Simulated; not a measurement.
# Calculated field gradients at the nuclei for NaLiSi2H4O7

The cell is a Materials Project structure (computed, not necessarily an observed phase), taken as it stands.

Space group C2/c (No. 15); a = 14.5648, b = 8.4190, c = 5.1256 Å, β = 96.68°.

```
site  Wyckoff  site symmetry       x       y       z
  Na       4e              2  0.5000  0.6461  0.7500
  Li       4e              2  0.5000  0.0098  0.7500
  Si       8f              1  0.6867  0.0972  0.5536
  H9       8f              1  0.8482  0.8995  0.5249
 H13       8f              1  0.4168  0.3047  0.7299
 O17       8f              1  0.5772  0.1292  0.5116
 O21       8f              1  0.7207  0.0454  0.8624
 O25       4c             -1  0.2500  0.7500  0.5000
 O27       8f              1  0.4134  0.3912  0.5991
```

One atom of each set is listed; the run and its k-mesh use a cell of 30 atoms with edges of 8.41, 8.41, 5.13 Å.

Level of theory: DFT, r2SCAN, plane waves and PAW, scalar-relativistic, 500 eV cutoff, Γ-centred 3×3×4 k-points, Fermi–Dirac smearing 0.02 eV.

V_zz is the principal component of the electric field gradient with the largest magnitude, η = (V_xx − V_yy)/V_zz and C_Q = eQV_zz/h.

Na-23: I = 3/2, Q = 104.0 mb; ⁷Li: I = 3/2, Q = -40.10 mb; ²H: I = 1, Q = 2.858 mb; ¹⁷O: I = 5/2, Q = -25.58 mb. Quadrupole moments are those of Pyykkö's year-2017 table.

| site | atoms | first shell | V_zz (10²¹ V/m²) | η | C_Q (MHz) |
| --- | --- | --- | --- | --- | --- |
| Na | 2 | 6 O at 2.33–2.56 Å | 1.18 | 0.99 | 2.97 |
| Li | 2 | 4 O at 2.02 Å; also 2 O at 3.21 Å | -0.046 | 0.14 | 0.045 |
| Si | 4 | 4 O at 1.61–1.66 Å | -3.19 | 0.13 | – |
| H9 | 4 | 1 O at 0.98 Å; also 1 O at 2.00 Å | 3.50 | 0.11 | 0.242 |
| H13 | 4 | 1 O at 0.99 Å; also 1 O at 1.98 Å | 3.32 | 0.14 | 0.229 |
| O17 | 4 | 1 Si at 1.61 Å, 2 Li at 2.02 Å; also 1 H at 1.98 Å, 1 Na at 2.51 Å | 4.37 | 0.30 | -2.71 |
| O21 | 4 | 2 Si at 1.66 Å, angle 132°; also 1 H at 2.00 Å, 1 Li at 3.21 Å | 8.13 | 0.54 | -5.03 |
| O25 | 2 | 2 Si at 1.62 Å, angle 180° | 10.08 | 0.06 | -6.23 |
| O27 | 4 | 2 H at 0.98–0.99 Å, angle 107°; also 2 Na at 2.33–2.56 Å | -14.42 | 0.84 | 8.92 |

At H9 and H13 V_zz points along its bond to O (within 1°) in each case. At O17 V_zz points along its shortest bond, to Si (within 4°). At O21 V_zz runs parallel to the line that joins its two neighbours (within 3°).

Si has no stable isotope with a ground-state quadrupole moment in the table, so no C_Q is given.

At this cell the principal stresses reach 5 GPa in size with r2SCAN, which can matter for small gradients. The largest force is 0.6 eV/Å, so the atoms aren't at the calculated equilibrium and relaxing them would move these values. The lattice is static: at room temperature water may turn and average the couplings of its hydrogen. Where η is near 1 the sign of V_zz means little.

Time and hardware: the run behind this (30 atoms in its input) took 94 s of wall time on one thread of Arm Neoverse V1. The command was `dft run input.yaml --threads 1 --pin off --max-ram 2560MiB --backend cpu --events-out ev --progress --plain --runs-dir out`. The host was shared with other jobs. The program was a development build.
